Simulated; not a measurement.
**YPt2Si2 (P4/nmm): the equilibrium volume**

At what volume is YPt2Si2 (P4/nmm) free of pressure?

Program: an electronic-structure code. Level of theory: DFT PBE, scalar-relativistic, plane waves, PAW. These are calculated values, not measurements.

3 further runs of the same task are left out: 1 that didn't finish, 2 set aside as unsound or not needed. Runs told in other sessions of the task aren't counted.

### 1 The system as given

Symmetry: P4/nmm, No. 129, tetragonal system. The conventional cell has a = 4.201 Å, b = 4.201 Å, c = 9.809 Å, α = 90.00°, β = 90.00°, γ = 90.00°. Around Y (site symmetry 4mm) lie 8 Si at 3.19 to 3.20 Å and 9 Pt at 3.20 to 3.60 Å. Around Si (site symmetry -4m2) lie 4 Pt at 2.42 Å and 4 Y at 3.19 Å. Si (site symmetry 4mm) has 5 Pt at 2.39 to 2.47 Å and 4 Y at 3.20 Å in its first shell of neighbours. Around Pt (site symmetry -4m2) lie 4 Si at 2.47 Å. Pt (site symmetry 4mm) is surrounded by 5 Si at 2.39 to 2.42 Å.

Structure file:

```xyz
10
Lattice="4.2006 0.0000 0.0000 0.0000 4.2006 0.0000 0.0000 0.0000 9.8086" Properties=species:S:1:pos:R:3 pbc="T T T"
Y     0.0000    2.1003    7.3049
Y     2.1003    0.0000    2.5037
Si    0.0000    0.0000    4.9043
Si    2.1003    2.1003    4.9043
Si    0.0000    2.1003    1.3059
Si    2.1003    0.0000    8.5027
Pt    0.0000    0.0000    0.0000
Pt    2.1003    2.1003    0.0000
Pt    0.0000    2.1003    3.7002
Pt    2.1003    0.0000    6.1083
```

### 2 At the starting volume (PBE, 4×4×2 mesh)

Input file input.yaml:

```yaml
crystal:
  lattice:
    - [4.20060227, 0.0, 0.0]
    - [0.0, 4.20060227, 0.0]
    - [0.0, 0.0, 9.8085734462]
  atoms:
    - { symbol: "Y", position: [0.0, 0.5, 0.7447429455] }
    - { symbol: "Y", position: [0.5, 0.0, 0.2552570545] }
    - { symbol: Si, position: [0.0, 0.0, 0.5] }
    - { symbol: Si, position: [0.5, 0.5, 0.5] }
    - { symbol: Si, position: [0.0, 0.5, 0.1331408368] }
    - { symbol: Si, position: [0.5, 0.0, 0.8668591632] }
    - { symbol: Pt, position: [0.0, 0.0, 0.0] }
    - { symbol: Pt, position: [0.5, 0.5, 0.0] }
    - { symbol: Pt, position: [0.0, 0.5, 0.377244246] }
    - { symbol: Pt, position: [0.5, 0.0, 0.622755754] }
basis:
  ecutwfc: 420
kpoints:
  mp_grid: { grid: [4, 4, 2] }
hamiltonian:
  xc: pbe
scf:
  occupations: { method: gaussian, width: 0.1 }
output:
  forces: true
  stress: true
  eigenvalues: true
```

The run is started by

```sh
$ dft run input.yaml --threads 8 --pin off --max-ram 14336MiB --backend cpu --events-out ev --progress --plain --runs-dir out
```

Output (excerpt; [...] marks lines left out):

```text
Warning: RAYON_NUM_THREADS=8 ignored (pool sized by the plan → 8); use --threads N
[...]
Pseudopotentials: kind: paw
Pseudopotential: Y, paw, valence charge 11, recommended cutoff 420 eV (normal), Y.paw
Pseudopotential: Si, paw, valence charge 4, recommended cutoff 420 eV (normal), Si.paw
Pseudopotential: Pt, paw, valence charge 18, recommended cutoff 420 eV (normal), Pt.paw
Functional definition: PBE
[...]
Crystal: 10 atoms, lattice volume = 173.073 Å³
Basis set: ecut = 420 eV, 3373 PW (Γ), exchange–correlation on 60×60×144 points (8 copies of the dense FFT grid, shifted against one another)
Bands: 66, of which v1, the nominal top of the filled ones, is band 55 counted from 1 (54 counted from 0)
Symmetry: 16 space group operations
Space group: P4/nmm (ITA 129), of the structure as read, at distance tolerance 5.6e-5 Å
k-points: 12 of 32
[...]
SCF iter   1: F=—  HF=-60343.657246 eV  |F-HF|=—  |Δ(HF+E_count)|=         —  Δρ=5.63e-3  dr2=2.35e-1  ethr=1.77e-3  ⟨swp⟩=5.9  Hψ=2891  notcnv=0  defer=8
[...]
SCF iter   7: F=-60343.633970 eV  HF=-60343.633970 eV  |F-HF|=3.01e-8  |Δ(HF+E_count)|=   4.54e-8  Δρ=3.54e-6  dr2=5.21e-8  ethr=9.09e-11  ⟨swp⟩=9.8  Hψ=3198  notcnv=0
[...]
SCF converged after 7 iterations
Free energy (F): -60343.633970 eV
[...]
E sigma→0 (E₀):  -60343.621558 eV
Entropy (-TS):   -0.024823 eV (-2.482 meV/atom)
Fermi energy:    15.454232 eV
[...]
--- Forces (eV/Å), atoms counted from 1 ---
  atom   1  Y      0.00000000     0.00000000    -0.02167097
  atom   2  Y      0.00000000     0.00000000     0.02167097
  atom   3  Si     0.00000000     0.00000000     0.00000000
  atom   4  Si     0.00000000     0.00000000    -0.00000000
  atom   5  Si     0.00000000     0.00000000     0.42797975
  atom   6  Si     0.00000000     0.00000000    -0.42797975
  atom   7  Pt     0.00000000     0.00000000     0.00000000
  atom   8  Pt     0.00000000     0.00000000    -0.00000000
[...]
--- Stress (GPa, compression-positive) ---
        0.821647       0.000000       0.000000
        0.000000       0.821647       0.000000
        0.000000       0.000000       1.775467
  P = ⅓ Tr σ = 1.1396 GPa (11.396 kbar)
--- Band table (eV; the first three rows and the last of 12) ---
[...]
```

Run time: 1.5 s. Hardware: 8 threads of Arm Neoverse V1, shared host; peak memory 0.84 GiB.

In short: volume 17.307 Å³/atom, pressure 1.14 GPa, a metal on this mesh.

(Continued in part 2 of 2.)
